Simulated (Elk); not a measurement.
## ZnAg (Pm-3m), optical spectra: input and output

Method: LDA, all-electron APW+lo in Elk 11.2.3 with local patches, scalar-relativistic.

The folder already holds the converged ground state and the states on this k mesh.

The species files are Elk's own with the sphere radii set to Ag 2.47, Zn 2.28 bohr.

Command:

```sh
OMP_NUM_THREADS=1 elk
```

Input:

```
tasks
  121

xctype
  3

rgkmax
  7.5

gmaxvr
  14.0

lmaxapw
  9

lmaxo
  7

lmaxi
  2

nrmtscf
  1.5

lradstp
  4

nempty
  14

epspot
  1e-06

epsengy
  0.0001

maxscl
  150

swidth
  0.007

lorbcnd
  .true.

nxlo
  3

intraband
  .true.

sppath
  './'

avec
  5.96397564932 0.00000000000 0.00000000000
  0.00000000000 5.96397564932 0.00000000000
  0.00000000000 0.00000000000 5.96397564932

atoms
  2
  'Zn.in'
  1
  0.500000000000 0.500000000000 0.500000000000   0.000 0.000 0.000
  'Ag.in'
  1
  0.000000000000 0.000000000000 0.000000000000   0.000 0.000 0.000

ngridk
  16 16 16

wplot
  150 100 0
  0.007350 1.109830

optcomp
  1 1
  2 2
  3 3
```

Output (shortened where marked):

```
| Elk code version 11.2.3 started |

| Current task : 121 |

Info(findsymcrys): atomic basis shift (lattice) :
  0.5000000000      0.5000000000      0.5000000000
See GEOMETRY.OUT for new atomic positions

Info(dielectric):
 dielectric tensor written to EPSILON_ij.OUT
 optical conductivity written to SIGMA_ij.OUT
 plasma frequency written to PLASMA_ij.OUT
 for components
  i = 1, j = 1
  i = 2, j = 2
  i = 3, j = 3

| Elk code stopped |
```

The tasks finished; they iterate nothing.

Optical constants:

Independent-particle optical response of a crystal from Kohn-Sham bands on the k mesh, Lorentzian lines, Drude term, no local fields or excitons; Cartesian axes as in the input; normal incidence from vacuum, light polarised along x.

- Line width: 0.1905 eV
- Further gaussian width: 0.3 eV

| photon energy (eV) | refractive index | extinction | reflectivity | loss function | absorption (×10⁵ cm⁻¹) |
| --- | --- | --- | --- | --- | --- |
| 1.2 | 0.928 | 7.318 | 0.9352 | 0.0046 | 8.901 |
| 2.4 | 1.605 | 3.337 | 0.6418 | 0.057 | 8.117 |
| 3.6 | 1.01 | 2.728 | 0.6481 | 0.077 | 9.954 |
| 4.8 | 0.903 | 1.844 | 0.4857 | 0.1873 | 8.972 |
| 6 | 0.998 | 1.355 | 0.3152 | 0.337 | 8.243 |
| 7.2 | 1.146 | 1.19 | 0.2389 | 0.3661 | 8.687 |
| 8.4 | 1.085 | 1.219 | 0.256 | 0.3728 | 10.38 |
| 9.6 | 1.001 | 1.047 | 0.215 | 0.4762 | 10.19 |
| 10.8 | 0.914 | 0.894 | 0.1809 | 0.6115 | 9.789 |
| 12 | 0.927 | 0.805 | 0.15 | 0.6569 | 9.797 |
| 13.2 | 0.953 | 0.692 | 0.112 | 0.6859 | 9.255 |
| 14.4 | 0.939 | 0.615 | 0.0924 | 0.7272 | 8.983 |
| 15.6 | 0.996 | 0.565 | 0.0742 | 0.655 | 8.933 |
| 16.8 | 1.016 | 0.637 | 0.0908 | 0.6255 | 10.85 |
| 18 | 0.929 | 0.619 | 0.0948 | 0.741 | 11.3 |
| 19.2 | 0.917 | 0.542 | 0.0756 | 0.772 | 10.54 |
| 20.4 | 0.861 | 0.508 | 0.0744 | 0.8753 | 10.5 |
| 21.6 | 0.895 | 0.393 | 0.0441 | 0.7704 | 8.594 |
| 22.8 | 0.953 | 0.368 | 0.0349 | 0.6441 | 8.505 |
| 24 | 0.969 | 0.371 | 0.0345 | 0.6205 | 9.026 |
| 25.2 | 0.981 | 0.373 | 0.0343 | 0.6025 | 9.525 |
| 26.4 | 0.985 | 0.404 | 0.0397 | 0.6186 | 10.8 |
| 27.6 | 0.955 | 0.37 | 0.035 | 0.6414 | 10.34 |
| 28.8 | 0.986 | 0.377 | 0.0347 | 0.5981 | 10.99 |
| 30 | 0.956 | 0.389 | 0.0386 | 0.6557 | 11.83 |

### Dielectric function

```
Line width             : 0.1905 eV
Further gaussian width : 0.3 eV
```

```tsv
photon energy (eV)	dielectric real xx	dielectric imag xx
1.8	-17.29	8.941
3.6	-6.421	5.513
5.4	-1.586	2.945
7.2	-0.104	2.728
9	-0.232	2.238
10.8	0.035	1.635
12.6	0.305	1.344
14.4	0.503	1.156
16.2	0.769	1.236
18	0.479	1.151
19.8	0.521	0.961
21.6	0.647	0.703
23.4	0.788	0.723
25.2	0.824	0.732
27	0.77	0.753
28.8	0.831	0.743
```

### Optical peaks

A zero of eps1 gives a sharp plasmon only where eps2 is small.

```json
{"Window top": "30 eV", "Line width": "0.1905 eV", "Further gaussian width": "0.3 eV", "ε₁ rises through zero at x": "10.71 eV", "ε₂ there x": "1.66", "Plasma energy (x, y, z)": "9.173, 9.173, 9.173 eV", "Reflectivity at 1 eV, x-polarised": "0.9419", "Reflectivity at 2 eV, x-polarised": "0.7405", "Reflectivity at 3 eV, x-polarised": "0.6432"}
```

Limits of these numbers: filled d bands lie too high at this level, so their transitions start too early; this read-out of Elk was held against a second program or published values on a few crystals only; spectra summed at the mesh points alone.

Time and hardware: 29 s on 1 thread of Arm Neoverse V2 (shared host), peak memory 0.05 GiB.
